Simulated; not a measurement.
The system is Al2O3.

```
Al O
1.0
     2.39880    1.38495    4.46271
    -2.39880    1.38495    4.46271
     0.00000   -2.76990    4.46271
Al O
4 6
Direct
  0.69320 0.69320 0.69320
  0.30680 0.30680 0.30680
  0.50000 0.50000 0.50000
  0.00000 0.00000 0.00000
  0.10797 0.39604 0.72036
  0.27964 0.89203 0.60396
  0.60396 0.27964 0.89203
  0.39604 0.72036 0.10797
  0.72036 0.10797 0.39604
  0.89203 0.60396 0.27964
```

Measurements of this composition are mostly on another form, of space group No. 167.

Base run:

- Program: an electronic-structure code
- Functional: LDA
- Potentials or basis: built-in PAW
- Cutoff: 420 eV (not typed: the program's choice for these potentials)
- k mesh: 7 × 7 × 7
- Occupations: fermi-dirac, width 0.05 eV
- Spin: no spin polarisation

Its results: band gap on the k mesh 5.98 eV, indirect (least direct gap 6.00 eV); pressure -3.9 GPa; largest force 0.070 eV/Å.

**Question.** The run is repeated on the same cell with these changes: functional from LDA to PBE; cutoff from 420 eV (not typed: the program's choice for these potentials) to 250 eV. What comes out?

**Answer.** Band gap on the k mesh 5.83 eV, direct; pressure 11.3 GPa; largest force 0.678 eV/Å.

PBE binds less tightly than LDA, so the same cell stands under more pressure.

Caveats: the PAW data sets come from PBE, with cores solved anew for the run's functional, which leaves a small shift of forces and pressure (some runs); odd divisions of the mesh miss points on the zone boundary, where band edges often lie, so the gap on the mesh can be too wide (some runs); the pressure holds a Pulay correction of +88.3 GPa for the finite cutoff (some runs); the cutoff lies under the one recommended for these potentials (some runs).

Wall-clock times with 10 atoms in the input: PBE single point, 2.3 s; LDA band structure, 16 s. They ran on 4 threads of Arm Neoverse N1. Launch command: `dft run input.yaml --threads 4 --pin off --max-ram 11264MiB --backend cpu --events-out ev --progress --plain --runs-dir out`. Each time covers all that its run computed. The hosts were shared, so the times are rough. The program was a development build.
